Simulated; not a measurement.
TiAg:

```
CELL_PARAMETERS angstrom
2.90381 0.00000 0.00000
0.00000 2.90381 0.00000
0.00000 0.00000 8.13270
ATOMIC_POSITIONS crystal
Ag 0.50000 0.00000 0.62675
Ag 0.00000 0.50000 0.37325
Ti 0.50000 0.00000 0.11651
Ti 0.00000 0.50000 0.88349
```

The cell comes from a database or a generator and needn't be the stable form of this composition.

| Item | Value |
| --- | --- |
| Program | unnamed code |
| Task | relaxation of cell and atoms |
| Functional | PBEsol |
| Potentials or basis | built-in PAW |
| Cutoff | 420 eV (not typed: the program's choice for these potentials) |
| k mesh | 9 × 9 × 4 |
| Occupations | fermi-dirac, width 0.05 eV |
| Spin | no spin polarisation |

At the start: volume 17.14 Å³/atom.

Where does the relaxation end?

It ends after 4 steps and the volume is 16.61 Å³/atom (-3.1 %); space group P4/nmm (No. 129, to 0.05 Å).

Step by step:
| step | energy change (eV) | largest force (eV/Å) | volume (Å³) |
| --- | --- | --- | --- |
| 1 | 0.0000 | 0.1302 | 68.58 |
| 2 | -0.0274 | 0.0089 | 66.57 |
| 3 | -0.0276 | 0.0058 | 66.43 |
| 4 | -0.0272 | 0.0058 | 66.43 |

Final structure:
```cif
data_structure
_symmetry_space_group_name_H-M 'P 1'
_symmetry_Int_Tables_number 1
_cell_length_a 2.8645
_cell_length_b 2.8645
_cell_length_c 8.0963
_cell_angle_alpha 90.000
_cell_angle_beta 90.000
_cell_angle_gamma 90.000
_cell_volume 66.43
loop_
_atom_site_label
_atom_site_type_symbol
_atom_site_fract_x
_atom_site_fract_y
_atom_site_fract_z
_atom_site_occupancy
Ag1 Ag 0.50000 0.00000 0.62760 1
Ag2 Ag 0.00000 0.50000 0.37240 1
Ti1 Ti 0.50000 0.00000 0.11579 1
Ti2 Ti 0.00000 0.50000 0.88421 1
```

Caveat: the plane-wave basis is chosen anew once the cell has moved, so the energies of steps on either side of that aren't comparable; the PAW data sets come from PBE, with cores solved anew for the run's functional, which leaves a small shift of forces and pressure.

Run time: the PBEsol cell relaxation behind this (4 atoms in its input) took 31 s on 2 threads of Arm Neoverse N1, with a peak memory of 0.42 GiB. Launch command: `dft run input.yaml --threads 2 --pin off --max-ram 5632MiB --backend cpu --events-out ev --progress --plain --runs-dir out`. The host was shared, so the time is rough. The program was a development build.
